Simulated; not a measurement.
## Cs₂PdI₂Br₄, settings compared

Input:

```yaml
crystal:
  lattice:
    - [-4.262435, 4.262435, 4.561522]
    - [4.262435, -4.262435, 4.561522]
    - [4.262435, 4.262435, -4.561522]
  atoms:
    - { symbol: Pd, position: [0.0, 0.0, 0.0] }
    - { symbol: I, position: [0.34815, 0.34815, 0.0] }
    - { symbol: I, position: [0.65185, 0.65185, 0.0] }
    - { symbol: Cs, position: [0.75, 0.25, 0.5] }
    - { symbol: Cs, position: [0.25, 0.75, 0.5] }
    - { symbol: Br, position: [0.20356, 0.20356, 0.40712] }
    - { symbol: Br, position: [0.20356, 0.79644, 0.0] }
    - { symbol: Br, position: [0.79644, 0.79644, 0.59288] }
    - { symbol: Br, position: [0.79644, 0.20356, 0.0] }
  symmetry: { tolerance: 0.0003 }
kpoints:
  mp_grid: { grid: [3, 3, 3], shift: [0, 0, 0] }
magnetization:
  spin_polarized: false
scf:
  occupations: { method: fermi_dirac, width: 0.0309 }
hamiltonian:
  pseudopotentials: { kind: paw }
  xc: pbesol
basis:
  ecutwfc: 420
output:
  forces: true
  stress: true
  eigenvalues: true
```

Run with:

```bash
dft run input.yaml --threads 1 --pin off --max-ram 2560MiB --backend cpu --events-out ev --progress --plain --runs-dir out
```

Origin of the cell: a database entry, scaled a little.

Output of this run (shortened):

```
Pseudopotentials: kind: paw
Pseudopotential: Pd, paw, valence charge 18, recommended cutoff 420 eV (normal), Pd.paw
Pseudopotential: I, paw, valence charge 17, recommended cutoff 420 eV (normal), I.paw
Pseudopotential: Cs, paw, valence charge 9, recommended cutoff 420 eV (normal), Cs.paw
Pseudopotential: Br, paw, valence charge 7, recommended cutoff 420 eV (normal), Br.paw
Functional definition: PBEsol
  exchange = pbesol_x
  correlation = pbesol_c
Crystal: 9 atoms, lattice volume = 331.501 Å³
Basis set: ecut = 420 eV, 6483 PW (Γ), exchange–correlation on 108×108×108 points (8 copies of the dense FFT grid, shifted against one another)
Bands: 59, of which v1, the nominal top of the filled ones, is band 49 counted from 1 (48 counted from 0)
Symmetry: 16 space group operations
Space group: I4/mmm (ITA 139), of the structure as read, at distance tolerance 2.1e-3 Å
k-points: 6 of 27
[… 12 lines left out …]
Initial density: superposition of atomic densities (neutral atoms: chi_scale 0, normalization atom), corrected by the library's trained network
Functional: x = pbesol(κ = 0.804, μ = 0.123457), c = pbesol(β = 0.046)
SCF iter   1: F=—  HF=-43897.325552 eV  Δρ=3.27e-3  dr2=3.80e-2  defer=4
SCF iter   2: F=—  HF=-43897.326434 eV  Δρ=2.19e-3  dr2=2.18e-2  defer=17
SCF iter   3: F=—  HF=-43897.323806 eV  Δρ=9.22e-4  dr2=2.73e-3  defer=12
SCF iter   4: F=—  HF=-43897.324026 eV  Δρ=2.36e-4  dr2=2.24e-4  defer=12
SCF iter   5: F=—  HF=-43897.324136 eV  Δρ=7.04e-5  dr2=2.61e-5  defer=12
SCF iter   6: F=—  HF=-43897.324074 eV  Δρ=1.77e-5  dr2=1.93e-6  defer=12
SCF iter   7: F=—  HF=-43897.324076 eV  Δρ=5.77e-6  dr2=2.31e-7  defer=12
SCF iter   8: F=-43897.324076 eV  HF=-43897.324076 eV  Δρ=1.84e-6  dr2=1.51e-8
SCF 1 converged in 8 iterations: F = -43897.324076 eV  dr2 = 1.51e-8
SCF converged after 8 iterations
Free energy (F): -43897.324076 eV
Harris-Foulkes:  -43897.324076 eV  (|F-HF|=6.69e-10)
Internal energy: -43897.324076 eV  (E = F + TS)
E sigma→0 (E₀):  -43897.324076 eV
Entropy (-TS):   -0.000000 eV (-0.000 meV/atom)
Fermi energy:    4.572677 eV
--- Per-component energies (eV) ---
  E_band       = -1356.178816
  E_kinetic    = 1707.285458
  E_local      = -10303.188621  (includes V_loc(G=0)·N_el)
  E_nonlocal   = 384.465419
  E_hartree    = 4619.259616
  E_xc         = -1811.884634
  E_vxc        = -1133.527822  (∫ρ·V_xc dr)
  E_paw        = -31934.318881  (= ΣΔE_a)
  E_vpaw       = -1249.737448  (= ΣTr[D̂ρ^β])
  E_aug_tail   = 0.000277  (compensation charges beyond the density's cutoff)
  E_ewald      = -6560.726919
  E_core_change = 1.784210  (= ΣΔE_core)
  E_smearing   = -0.000000  (= −TS)
  Σ components = -43897.324076   (vs F -43897.324076, Δ=0.00e0)
--- Forces (eV/Å), atoms counted from 1 ---
  atom   1  Pd    -0.000000     0.000000     0.000000
  atom   2  I      0.000000     0.000000    -0.462649
[… 2 lines left out …]
  atom   5  Cs    -0.000000     0.000000     0.000000
  atom   6  Br    -0.110748    -0.110748     0.000000
  atom   7  Br     0.110748    -0.110748    -0.000000
  atom   8  Br     0.110748     0.110748     0.000000
  atom   9  Br    -0.110748     0.110748    -0.000000
  max |Σ_I F_I| component: 1.63e-16 eV/Å
--- Stress (GPa, compression-positive) ---
       -1.006560       0.000000       0.000000
        0.000000      -1.006560       0.000000
        0.000000       0.000000      -0.585347
  P = ⅓ Tr σ = -0.8662 GPa (-8.662 kbar)
```

The same input was run again with these changes:

1. `magnetization` { spin_polarized: false } → { spin_polarized: true } (starts: ferro); typed moments: Pd1 3, I2 2, I3 1, Cs4 1, Cs5 1, Br6 1, Br7 2, Br8 3, Br9 3
2. `hamiltonian.hubbard` default → { sites: [{ species: Pd, l: d, u_eff: 8.0 }], double_counting: fll }; `scf.lower_state_search` default → "off"; `total_charge` default → 1
3. `scf.n_extra_bands` default → 32; `hamiltonian.dispersion` default → d3bjatm; `scf.convergence.dr2_threshold` default → 1.0e-05
4. `kpoints.mp_grid.shift` [0, 0, 0] → [0.5, 0.5, 0.5]

```json
{"run": "base", "end": "converged", "SCF iterations": "8", "P (GPa)": "-0.87", "max force component (eV/Å)": "0.463", "moment (μB)": "–", "ΔE(σ→0) (meV/atom)": "0"}
{"run": "1", "end": "converged", "SCF iterations": "15", "P (GPa)": "-0.87", "max force component (eV/Å)": "0.463", "moment (μB)": "0.00", "ΔE(σ→0) (meV/atom)": "0.00"}
{"run": "2", "end": "converged", "SCF iterations": "13", "P (GPa)": "–", "max force component (eV/Å)": "0.327", "moment (μB)": "–", "ΔE(σ→0) (meV/atom)": "–"}
{"run": "3", "end": "converged", "SCF iterations": "6", "P (GPa)": "-1.84", "max force component (eV/Å)": "0.458", "moment (μB)": "–", "ΔE(σ→0) (meV/atom)": "–"}
{"run": "4", "end": "converged", "SCF iterations": "8", "P (GPa)": "-0.86", "max force component (eV/Å)": "0.464", "moment (μB)": "–", "ΔE(σ→0) (meV/atom)": "0.03"}
```

Energies are compared only where functional, datasets, charge and starting cell are the same.

Not properties of the system: run 3 (too coarse or loose: `scf.convergence.dr2_threshold` = 1.0e-05).

Caveats of the base run: no spin-orbit coupling, though heavy elements are present.

Run 1: a starting moment was lost.
Run 2: charged cell with a uniform background, whose pressure depends on convention; no moments, though an odd count or open d shells may carry them; the k mesh is coarse if the cell is a metal.
Run 3: the SCF threshold is loose for forces.

The base run took 12 s on 1 thread of Arm Neoverse V1, with other jobs on the host, peak memory 0.59 GiB, from the program's own first density.
